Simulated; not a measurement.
**Al₃Pt₂: a line through an energy map**

The task here is to estimate one member of a computed series from the others.

Method: DFT PBEsol, scalar-relativistic, plane waves, PAW.

9 further runs of the same task are left out: 9 set aside as unsound or not needed.

**The starting structure**

It takes space group P-3m1 (No. 164, trigonal). Conventional cell: a = 4.206 Å, b = 4.206 Å, c = 5.179 Å, α = 90.00°, β = 90.00°, γ = 120.00°. Around Al (site symmetry -3m) lie 6 Pt at 2.57 Å. Al (site symmetry 3m) is surrounded by 5 Pt at 2.50 to 2.68 Å and 3 Al at 2.86 Å. Around Pt (site symmetry 3m) lie 8 Al at 2.50 to 2.68 Å.

Coordinates:

```cif
data_structure
_symmetry_space_group_name_H-M 'P-3m1'
_symmetry_Int_Tables_number 164
_cell_length_a 4.2061
_cell_length_b 4.2061
_cell_length_c 5.1795
_cell_angle_alpha 90.000
_cell_angle_beta 90.000
_cell_angle_gamma 120.000
_cell_volume 79.36
loop_
_atom_site_label
_atom_site_type_symbol
_atom_site_symmetry_multiplicity
_atom_site_Wyckoff_symbol
_atom_site_fract_x
_atom_site_fract_y
_atom_site_fract_z
_atom_site_occupancy
Al1 Al 1 a 0.00000 0.00000 0.00000 1
Al2 Al 2 d 0.33333 0.66667 0.64654 1
Pt1 Pt 2 d 0.33333 0.66667 0.16447 1
```

It goes back to an entry of the Materials Project, which need not be the stable form.

It is the result of an earlier relaxation at this level (volume 15.87 Å³/atom; gap on the mesh: none (metal)).

**The scan**

The energy is mapped over a normal mode and a strain (zone-centre modes of the cell shown) (x along [1 0 0], y along [1 2 0], z along [0 0 1] of the conventional cell).

First coordinate, amplitude of mode 14 (336 cm⁻¹), largest displacement in the unstrained cell: 11 values from −0.249 Å. Second coordinate, strain +e along z and -e/2 along x and y: 7 values from −7.00 %.

Nothing else is relaxed (the pattern is fixed in fractional coordinates). Energies count from the relaxed high-symmetry cell. Points are written as (first, second).

The modes come from a phonon run on the reference cell, made beforehand.

The patterns, per unit of each coordinate (Å):

| atom | x1 | y1 | z1 |
| --- | --- | --- | --- |
| Al1 | 0.000 | 1.000 | 0.000 |
| Al2 | 0.000 | -0.146 | 0.000 |
| Al3 | 0.000 | -0.146 | 0.000 |
| Pt4 | 0.000 | -0.049 | 0.000 |
| Pt5 | 0.000 | -0.049 | 0.000 |

The first run:

input.yaml reads:

```yaml
crystal:
  lattice:
    - [4.3533628418, 0.0, 0.0]
    - [-2.1766814209, 3.7701228129, 0.0]
    - [0.0, 0.0, 4.8169131948]
  atoms:
    - { symbol: Al, position: [-0.006835719, -0.0136714379, 0.0] }
    - { symbol: Al, position: [0.3343306605, 0.668661321, 0.6465371122] }
    - { symbol: Al, position: [0.6676639938, 0.3353279876, 0.3534628878] }
    - { symbol: Pt, position: [0.3336681106, 0.6673362212, 0.1644702453] }
    - { symbol: Pt, position: [0.6670014439, 0.3340028878, 0.8355297547] }
basis:
  ecutwfc: 420
kpoints:
  mp_grid: { grid: [12, 12, 8] }
hamiltonian:
  xc: pbesol
scf:
  occupations: { method: gaussian, width: 0.15 }
output:
  forces: true
  stress: true
  eigenvalues: true
```

Launch:

```console
$ dft run input.yaml --threads 4 --pin off --max-ram 8192MiB --backend cpu --events-out ev --progress --plain --runs-dir out
```

Steps of the session up to this table: Grid point (−0.050 Å, −7.00 %); Grid point (−0.050 Å, −4.67 %); The run at (−0.050 Å, 0.00 %); Grid point (−0.050 Å, 2.33 %); Grid point (−0.050 Å, 4.67 %); The run at (−0.050 Å, 7.00 %).

One table of the session follows, with a row left open; its other results are not shown here.

```
strain +e along z and -e/2 along x and y (%)  slope (eV per %)  pressure (GPa)  largest force on an atom (eV/Å)
                                       −7.00             −0.15            4.00                             0.98
                                       −4.67             −0.09            1.96                             0.62
                                       −2.33             −0.04            0.70                             0.52
                                        0.00              0.00            0.12                             0.56
                                        2.33                 ?               ?                                ?
                                        4.67              0.06            0.65                             0.63
                                        7.00              0.08            1.64                             0.67
```

**Question.** Estimate the row for strain +e along z and -e/2 along x and y (%) = 2.33.

Worked estimate for «slope (eV per %)». A straight line through the neighbours (0.00, 0.00) and (4.67, 0.06) gives 0.00 + (0.06 − 0.00) × (2.33 − 0.00) / (4.67 − 0.00) = 0.03; a parabola fitted to 4 rows on both sides gives 0.03.

As computed: slope (eV per %): 0.03; pressure (GPa): 0.13; largest force on an atom (eV/Å): 0.59. In «slope (eV per %)» the line misses by 0.00 and the parabola by 0.00.

Energies count from the relaxed high-symmetry cell. Rows without a step come from runs not printed here or follow by symmetry. Slopes come from the forces (and the stress, where the cell changes), not from differences of energies.

The lowest point of the line is at 0.00 %, 0.015 eV from the zero. A fit to energies and slopes at the lowest point and its two neighbours puts the minimum at −0.023 %, with a curvature of about 0.016 eV per %². The well is lopsided: two grid steps out, the energy rises by 0.203 eV towards smaller values and 0.149 eV towards larger ones. The highest point computed, at −7.00 %, lies 0.488 eV above the lowest. This is one cut through a surface in two coordinates; the map's lowest point lies off it. With the other coordinates free, the energies away from the reference would be the same or lower. Spin-orbit coupling is left out for Pt.

Run times: 8 timed runs behind this (inputs of 5 atoms) needed 14 s to 9.6 min of wall time each (median 15 s), on 4 threads of Arm Neoverse V2. Among them: PBEsol single point (6 runs), 14 to 15 s each; PBEsol cell relaxation, 17 s. The times give a sense of scale, and aren't a controlled comparison. The hosts were shared with other jobs. The program was a development build.
